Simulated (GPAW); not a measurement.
# TaRu (Cmmm) in GPAW: convergence with plane-wave cutoff (eV)

Aim: find how far plane-wave cutoff (eV) must go before the results for TaRu settle, at RPBE. This setting moves, with any that are tied to it; all else stays.

All numbers are computed with GPAW 26.7.0; they aren't measurements. Logs are shortened: lines on timing, memory, paths and dates and some standing lists are left out, and cuts for length are marked. The log counts tension as positive stress, the text compression.

## Step 1: The structure

It takes space group Cmmm (No. 65, orthorhombic). The conventional cell has a = 3.308 Å, b = 4.683 Å, c = 4.162 Å, α = 90.00°, β = 90.00°, γ = 90.00°. Around Ta (site symmetry mmm) lie 4 Ru at 2.66 Å and 4 Ta at 2.87 Å. Ru (site symmetry mmm) is surrounded by 4 Ta at 2.66 Å and 4 Ru at 2.87 Å.

The cell comes from a database or a generator and needn't be the stable form of this composition.

## Step 2: With plane-wave cutoff (eV) 200

Input file run.py:

```python
from ase.dft.bandgap import bandgap
from ase.io import read, write
from ase.units import GPa
from gpaw import GPAW, PW

atoms = read('TaRu.xyz')

calc = GPAW(mode=PW(200),
            xc='RPBE',
            kpts={'size': (6, 6, 4), 'gamma': True},
            occupations={'name': 'fermi-dirac', 'width': 0.05},
            nbands=28,
            convergence={'density': 1e-05, 'energy': 1e-05},
            maxiter=100,
            txt='gpaw.txt')
atoms.calc = calc
energy = atoms.get_potential_energy()
forces = atoms.get_forces()
stress = atoms.get_stress()
calc.write('gs.gpw')
write('result.traj', atoms)
print(f'Energy: {energy:.6f} eV')
print('Forces (eV/A):')
print(forces.round(4))
print('Stress (GPa):', (stress / GPa).round(3))
print('Fermi level:', round(calc.get_fermi_level(), 4), 'eV')
print(f'Gap: {bandgap(calc)[0]:.4f} eV, direct: {bandgap(calc, direct=True)[0]:.4f} eV')
```

Input file TaRu.xyz:

```xyz
2
Lattice="1.6541220000 -2.3416130000 0.0000000000 1.6541220000 2.3416130000 0.0000000000 0.0000000000 0.0000000000 4.1624230000" Properties=species:S:1:pos:R:3 pbc="T T T"
Ta     1.6541220000      0.0000000000      2.0812115000
Ru     0.0000000000      0.0000000000      0.0000000000
```

Potentials or basis: the program's PAW data sets (release 1.2.1) made for this functional, pw.

Run with:

```
> OMP_NUM_THREADS=1 python run.py
```

gpaw.txt:

```text
__  _  _
 | _ |_)|_||  |
 |__||  | ||/\| - 26.7.0

Input parameters:
  mode=PW(ecut=200.0),
  convergence={'density': 1e-05, 'energy': 1e-05},
  kpts=MonkhorstPack(size=(6, 6, 4), gamma=True),
  maxiter=100,
  nbands=28,
  occupations=Occupations(name='fermi-dirac', width=0.05),
  xc=XC(name='RPBE')

Diagonalizing LCAO Hamiltonian
Converting LCAO to pw mode

           Ta

       Ru

Atoms  # Å, Bohr magnetons
|   | symbol |        x |        y |        z |    initial magnetic moments |
|---|--------|----------|----------|----------|-----------------------------|
| 0 |     Ta | 1.654122 | 0.000000 | 2.081212 | ( 0.0000,  0.0000,  0.0000) |
| 1 |     Ru | 0.000000 | 0.000000 | 0.000000 | ( 0.0000,  0.0000,  0.0000) |

Unit cell  # Å
| periodic |        x |         y |        z |  lengths |     angles |
|----------|----------|-----------|----------|----------|------------|
|      yes | 1.654122 | -2.341613 | 0.000000 | 2.866927 |  90.000000 |
|      yes | 1.654122 |  2.341613 | 0.000000 | 2.866927 |  90.000000 |
|      yes | 0.000000 |  0.000000 | 4.162423 | 4.162423 | 109.525018 |

Number of symmetries: 8
Symmetry operations  # r_c * U_cc + t_c -> r_c
|   | kind |            matrix            |
|---|------|------------------------------|
| 0 |  E   |  1, 0, 0,  0, 1, 0,  0, 0, 1 |
| 1 |  σ   |  1, 0, 0,  0, 1, 0,  0, 0,-1 |
| 2 |  σ   |  0, 1, 0,  1, 0, 0,  0, 0, 1 |
| 3 |  C2  |  0, 1, 0,  1, 0, 0,  0, 0,-1 |
| 4 |  σ   |  0,-1, 0, -1, 0, 0,  0, 0, 1 |
| 5 |  C2  |  0,-1, 0, -1, 0, 0,  0, 0,-1 |
| 6 |  C2  | -1, 0, 0,  0,-1, 0,  0, 0, 1 |
| 7 |  i   | -1, 0, 0,  0,-1, 0,  0, 0,-1 |

BZ-sampling:
  Number of BZ points: 144
  Number of IBZ points: 39

  Monkhorst-Pack size: [6, 6, 4]
  Monkhorst-Pack shift: [0.08333333333333333, 0.08333333333333333, 0.125]

K-points  # in reciprocal-cell coordinates
|     |                                coordinates |     weight |
|-----|--------------------------------------------|------------|
|   0 | (  0.00000000,   0.00000000,   0.00000000) | 0.00694444 |
|   1 | (  0.00000000,   0.00000000,   0.25000000) | 0.01388889 |
|   2 | (  0.00000000,   0.00000000,   0.50000000) | 0.00694444 |
|   3 | (  0.16666667,  -0.16666667,   0.00000000) | 0.01388889 |
|   4 | (  0.16666667,  -0.16666667,   0.25000000) | 0.02777778 |
|   5 | (  0.16666667,  -0.16666667,   0.50000000) | 0.01388889 |
|   6 | (  0.16666667,   0.00000000,   0.00000000) | 0.02777778 |
|   7 | (  0.16666667,   0.00000000,   0.25000000) | 0.05555556 |
|   8 | (  0.16666667,   0.00000000,   0.50000000) | 0.02777778 |
|   9 | (  0.16666667,   0.16666667,   0.00000000) | 0.01388889 |
| ... |                                            |            |
|  38 | (  0.50000000,   0.50000000,   0.50000000) | 0.00694444 |

Plane wave coefficients: 216
Cutoff: 200.0 eV

Spin-components: 1 (collinear spins)
Bands:           28
Projectors:      12
Spin-degeneracy: 2
Datatype:        complex128

Parallelization:
  kpt:    1
  domain: 1
  band:   1

Density:
  Valence electrons: 29.0
  Components: 1
  Grid points: [10 10 14]
  Charge: 0.0  # |e|

Potential:
  Grid points: [10 10 14]

species:
  Ta:
    name:    Tantalum
    Z:       73.0
    valence: 13
    core:    60
    charge:  0.0  # [|e|]
    compensation charges:
      type: gauss
      rc: 0.42  # [Å]
      lmax: 2
    cutoffs:
      filter: 2.36  # [Å]
      core: 3.45  # [Å]
    projectors
    | kind |    occ | energy [eV] | rcut [Å] |
    |------|--------|-------------|----------|
    |   5s |  2.000 |     -72.771 |    1.365 |
    |   6s |  2.000 |      -5.369 |    1.365 |
    |   5p |  6.000 |     -39.410 |    1.349 |
    |   6p |  0.000 |      -1.395 |    1.349 |
    |   5d |  3.000 |      -3.553 |    1.307 |
    |    d |        |      23.659 |    1.307 |

    Using partial waves for Ta as LCAO basis

  Ru:
    name:    Ruthenium
    Z:       44.0
    valence: 16
    core:    28
    charge:  0.0  # [|e|]
    compensation charges:
      type: gauss
      rc: 0.39  # [Å]
      lmax: 2
    cutoffs:
      filter: 2.16  # [Å]
      core: 1.30  # [Å]
    projectors
    | kind |    occ | energy [eV] | rcut [Å] |
    |------|--------|-------------|----------|
    |   4s |  2.000 |     -76.255 |    1.281 |
    |   5s |  1.000 |      -4.126 |    1.281 |
    |   4p |  6.000 |     -46.371 |    1.286 |
    |   5p |  0.000 |      -0.913 |    1.286 |
    |   4d |  7.000 |      -5.146 |    1.254 |
    |    d |        |      22.066 |    1.254 |

    Using partial waves for Ru as LCAO basis

Reference energy: -547438.515623  # eV

eigensolver:
  PPCG
  Converge bands: occupied
  niter=2

density mixing:
  MSR1-Mixer
  Pratt-step length: 0.05
  Maximum mixing coefficient: 0.75
  Old densities: 10
  SVD Regularization: 0.005
  Good broyden scale: 1.0
  Trust region scale: 1.0
  Backstep threshold: 4.0
  History deletion threshold: 6.0
  Fourier metric: weight=20.0, sigma=0.015

occupation numbers:
  Fermi-Dirac:
    width: 0.0500  # eV

poisson solver:
  ecut: 1600.0  # eV

xc functional:
  name: RPBE with 2 nearest neighbor stencil

convergence criteria:
- Maximum integral of absolute [dens]ity change: 1e-05 electrons / valence electron
- Maximum [total energy] change in last 3 cyles: 1e-05 eV / valence electron
- Maximum integral of absolute [eigenst]ate change: 4e-08 eV^2 / valence electron
maximum number of iterations: 100

SCF iterations
|iter     | |      energy | eigst |  dens |
|---------|-|-------------|-------|-------|
|iter:   1| |  -18.564611 | -0.32 |       |
|iter:   2| |  -17.904128 | -2.96 | -1.02 |
|iter:   3| |  -17.367928 | -2.79 | -1.13 |
|iter:   4| |  -17.174406 | -2.71 | -1.36 |
|iter:   5| |  -17.173528 | -4.39 | -1.92 |
|iter:   6| |  -17.174498 | -4.69 | -2.18 |
|iter:   7| |  -17.174501 | -6.05 | -3.05 |
|iter:   8| |  -17.174509c| -7.85c| -3.77 |
|iter:   9| |  -17.174510c| -7.52c| -4.30 |
|iter:  10| |  -17.174510c| -8.17c| -4.95 |
|iter:  11| |  -17.174510c| -9.34c| -5.76c|

Converged in 11 steps
Energy contributions relative to reference atoms: (reference = -547438.515623)

Energy contributions:
  Kinetic:          13.621860
  Coulomb:         -19.292377
  Zero:              1.693050
  External:          0.000000
  Xc:              -13.186187
  Entropy:          -0.021711
  Spinorbit:         0.000000
  ----------------------------
  Free energy:     -17.185365
  Extrapolated:    -17.174510

dipole moment: (-11.540397, -0.000000, -14.520094)  # |e|*Ang

Fermi level: 12.690
Eigenvalues  # (at kpt = [0.000, 0.000, 0.000])
| band index |      eig [eV] | occ [0-2] |
|------------|---------------|-----------|
|          0 |       -60.080 |     2.000 |
|        ... |               |           |
|          7 |       -21.377 |     2.000 |
|          8 |         4.448 |     2.000 |
|          9 |         7.220 |     2.000 |
|         10 |         9.042 |     2.000 |
|         11 |        10.008 |     2.000 |
|         12 |        11.073 |     2.000 |
[... 8 lines left out ...]
|         21 |        25.354 |     0.000 |
|         22 |        27.762 |     0.000 |
|        ... |               |           |
|         27 |        36.694 |     0.000 |

No gap
No difference between direct/indirect transitions

Forces  # eV/Ang
|       x |       y |       z |
|---------|---------|---------|
| 0.00000 | 0.00000 | 0.00000 |  # Ta   0
| 0.00000 | 0.00000 | 0.00000 |  # Ru   1

Stress tensor  # eV/Ang^3
|        x |        y |        z |
|----------|----------|----------|
| 0.004757 | 0.000000 | 0.000000 |
| 0.000000 | 0.028429 | 0.000000 |
| 0.000000 | 0.000000 | 0.013058 |

# Writing to gs.gpw (mode='')
```

Run time: 7.6 s. Hardware: 1 thread of Intel Xeon Platinum 8375C at 2.90GHz (Ice Lake), shared host; peak memory 0.13 GiB.

Results:

- Free energy: -17.1854 eV
- Pressure: -2.5 GPa
- Band gap on the k mesh: none (metal or under the smearing width)

## Step 3: With plane-wave cutoff (eV) 250

run.py: that of step 2 with these lines changed.

```diff
@@ -7,3 +7,3 @@
 
-calc = GPAW(mode=PW(200),
+calc = GPAW(mode=PW(250),
             xc='RPBE',
```

TaRu.xyz is that of step 2.

Potentials or basis: the program's PAW data sets (release 1.2.1) made for this functional, pw.

Run with:

```
> OMP_NUM_THREADS=1 python run.py
```

Run time: 8.6 s. Hardware: 1 thread of Intel Xeon Platinum 8375C at 2.90GHz (Ice Lake), shared host; peak memory 0.13 GiB.

Results:

| Quantity | Value |
| --- | --- |
| Free energy | -17.6335 eV |
| Pressure | -3.3 GPa |
| Band gap on the k mesh | none (metal or under the smearing width) |

## Step 4: With plane-wave cutoff (eV) 300

run.py: that of step 3 with these lines changed.

```diff
@@ -7,3 +7,3 @@
 
-calc = GPAW(mode=PW(250),
+calc = GPAW(mode=PW(300),
             xc='RPBE',
```

TaRu.xyz is that of step 3.

Run with:

```
> OMP_NUM_THREADS=1 python run.py
```

It took 9.7 s on 1 thread of Intel Xeon Platinum 8375C at 2.90GHz (Ice Lake), shared host; peak memory 0.14 GiB.

Results:

```
Free energy            : -17.9956 eV
Pressure               : -2.1 GPa
Band gap on the k mesh : none (metal or under the smearing width)
```

## Step 5: With plane-wave cutoff (eV) 350

run.py: that of step 4 with these lines changed.

```diff
@@ -7,3 +7,3 @@
 
-calc = GPAW(mode=PW(300),
+calc = GPAW(mode=PW(350),
             xc='RPBE',
```

TaRu.xyz is that of step 4.

Run with:

```
> OMP_NUM_THREADS=1 python run.py
```

Run time: 11 s. Hardware: 1 thread of Intel Xeon Platinum 8375C at 2.90GHz (Ice Lake), shared host; peak memory 0.14 GiB.

Results:

* Free energy: -18.2342 eV
* Pressure: 0.1 GPa
* Band gap on the k mesh: none (metal or under the smearing width)

## Step 6: With plane-wave cutoff (eV) 400

run.py: that of step 5 with these lines changed.

```diff
@@ -7,3 +7,3 @@
 
-calc = GPAW(mode=PW(350),
+calc = GPAW(mode=PW(400),
             xc='RPBE',
```

TaRu.xyz is that of step 5.

Potentials or basis: the program's PAW data sets (release 1.2.1) made for this functional, pw.

Run with:

```
> OMP_NUM_THREADS=1 python run.py
```

It took 11 s on 1 thread of Intel Xeon Platinum 8375C at 2.90GHz (Ice Lake), shared host; peak memory 0.15 GiB.

What came out:

- Free energy: -18.3555 eV
- Pressure: 1.9 GPa
- Band gap on the k mesh: none (metal or under the smearing width)

## Step 7: With plane-wave cutoff (eV) 500

run.py: that of step 6 with these lines changed.

```diff
@@ -7,3 +7,3 @@
 
-calc = GPAW(mode=PW(400),
+calc = GPAW(mode=PW(500),
             xc='RPBE',
```

TaRu.xyz is that of step 6.

Run with:

```
> OMP_NUM_THREADS=1 python run.py
```

It took 14 s on 1 thread of Intel Xeon Platinum 8375C at 2.90GHz (Ice Lake), shared host; peak memory 0.15 GiB.

It converged, with:

- Free energy: -18.4334 eV
- Pressure: 3.5 GPa
- Band gap on the k mesh: none (metal or under the smearing width)

## Step 8: With plane-wave cutoff (eV) 600

run.py: that of step 7 with these lines changed.

```diff
@@ -7,3 +7,3 @@
 
-calc = GPAW(mode=PW(500),
+calc = GPAW(mode=PW(600),
             xc='RPBE',
```

TaRu.xyz is that of step 7.

Run with:

```
> OMP_NUM_THREADS=1 python run.py
```

Run time: 21 s. Hardware: 1 thread of Intel Xeon Platinum 8375C at 2.90GHz (Ice Lake), shared host; peak memory 0.17 GiB.

It converged, with:

- Free energy: -18.4479 eV
- Pressure: 3.9 GPa
- Band gap on the k mesh: none (metal or under the smearing width)

## Step 9: With plane-wave cutoff (eV) 800

run.py: that of step 8 with these lines changed.

```diff
@@ -7,3 +7,3 @@
 
-calc = GPAW(mode=PW(600),
+calc = GPAW(mode=PW(800),
             xc='RPBE',
```

TaRu.xyz is that of step 8.

Potentials or basis: the program's PAW data sets (release 1.2.1) made for this functional, pw.

Run with:

```
> OMP_NUM_THREADS=1 python run.py
```

Run time: 24 s. Hardware: 1 thread of Intel Xeon Platinum 8375C at 2.90GHz (Ice Lake), shared host; peak memory 0.19 GiB.

It converged, with:

```yaml
Free_energy: -18.4513 eV
Pressure: 4.0 GPa
Band_gap_on_the_k_mesh: none (metal or under the smearing width)
```

## Step 10: With plane-wave cutoff (eV) 1000

run.py: that of step 9 with these lines changed.

```diff
@@ -7,3 +7,3 @@
 
-calc = GPAW(mode=PW(800),
+calc = GPAW(mode=PW(1000),
             xc='RPBE',
```

TaRu.xyz is that of step 9.

Run with:

```
> OMP_NUM_THREADS=1 python run.py
```

Wall time 35 s (1 thread of Intel Xeon Platinum 8375C at 2.90GHz (Ice Lake), shared host); peak memory 0.21 GiB.

The run converged. Its results:

* Free energy: -18.4514 eV
* Pressure: 4.0 GPa
* Band gap on the k mesh: none (metal or under the smearing width)

## Step 11: Summary

```
plane-wave cutoff (eV)  energy less the tightest run, at zero smearing (meV/atom)  pressure (GPa)  SCF cycles  CPU time (s)  peak memory (GiB)
                   200                                                     632.94           -2.47          11           7.6               0.13
                   250                                                     408.88           -3.26          11           8.6               0.13
                   300                                                     227.86           -2.12          10           9.7               0.14
                   350                                                     108.58            0.08          11            11               0.14
                   400                                                      47.94            1.93          11            11               0.15
                   500                                                       9.03            3.52          11            14               0.15
                   600                                                       1.77            3.88          11            21               0.17
                   800                                                       0.07            3.98          11            24               0.19
                  1000                                                       0.00            3.99          11            35               0.21
```

Against the tightest run, the energy stays within 1 meV/atom from 800 on; the pressure stays within 0.1 GPa from 800 on. The tightest run that finished is the yardstick and may itself not be fully converged.

Caveats: all runs use coarse meshes.
